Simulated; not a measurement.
Bulk crystal (BaTiO3) after relaxation:

```yaml
crystal:
  lattice:
    - [3.97239, 0.00000, 0.00000]
    - [0.00000, 2.89056, 2.91590]
    - [0.00000, -2.89056, 2.91590]
  atoms:
    - { symbol: Ba, position: [0.00000, 0.01160, 0.01160] }
    - { symbol: Ti, position: [0.50000, 0.52781, 0.52781] }
    - { symbol: O, position: [0.00000, 0.48729, 0.48729] }
    - { symbol: O, position: [0.50000, 0.49316, 0.97637] }
    - { symbol: O, position: [0.50000, 0.97637, 0.49316] }
```

Miller indices refer to the conventional cell of Amm2 (No. 38), a = 3.972 Å, b = 5.781 Å, c = 5.832 Å, α = 90.00°, β = 90.00°, γ = 90.00°. The bulk's gap is 2.39 eV.

The (100) slab of 6 planes, 9.9 Å thick with 15 Å of vacuum as cut; outer planes BaO (top) and TiO2 (bottom).

Level of theory: DFT PBE, scalar-relativistic, plane waves, PAW. Plane waves to 420 eV, a k mesh through Γ of 7×7×1 on the computed 15-atom cell and Gaussian smearing (0.05 eV); no spin polarisation. The cell repeats along c with a dipole correction in the vacuum.

With the atoms at the bulk's places:

For the slab as cut, the surface energy (mean of both faces) is 1.07 J/m², the gap of the slab on the mesh is 1.66 eV and the dipole of the slab along +c, per cell is 0.24 e·Å.

Question: What changes when all atoms relax within this surface cell and its symmetry?

Answer: The energy falls by 0.158 J/m² a face, and the largest move is 0.12 Å.

For the relaxed slab, the surface energy (mean of both faces) is 0.91 J/m², the gap of the slab on the mesh is 1.61 eV and the dipole of the slab along +c, per cell is 0.32 e·Å.

```csv
plane (bottom to top),atoms,"spacing to next, bulk (Å)",relaxed (Å),change (%),rumpling (Å)
1,TiO2,1.986,1.889,-4.9,0.124
2,BaO,1.986,2.064,+3.9,0.117
3,TiO2,1.986,1.947,-2.0,0.028
4,BaO,1.986,2.055,+3.5,0.043
5,TiO2,1.986,1.863,-6.2,0.023
6,BaO,,,,0.073
```

Spin-orbit coupling is left out, which matters for the bands of heavy elements. The gap is read on a mesh, which can miss the band edges, so it can be too wide.

Wall-clock times, where recorded: PBE single point (15 atoms), 25 s on 2 threads of Intel Xeon 6975P-C (Granite Rapids); PBE cell relaxation (5 atoms), 48 s on 2 threads of AMD EPYC 9R45 (Zen 5); PBE relaxation (15 atoms), 2.5 min on 2 threads of Intel Xeon 6975P-C (Granite Rapids). Launch command: `dft run input.yaml --threads 2 --pin off --max-ram 5120MiB --backend cpu --events-out ev --progress --plain --runs-dir out`. The times give a sense of scale, and aren't a controlled comparison. The hosts were shared, and the program was a development build.
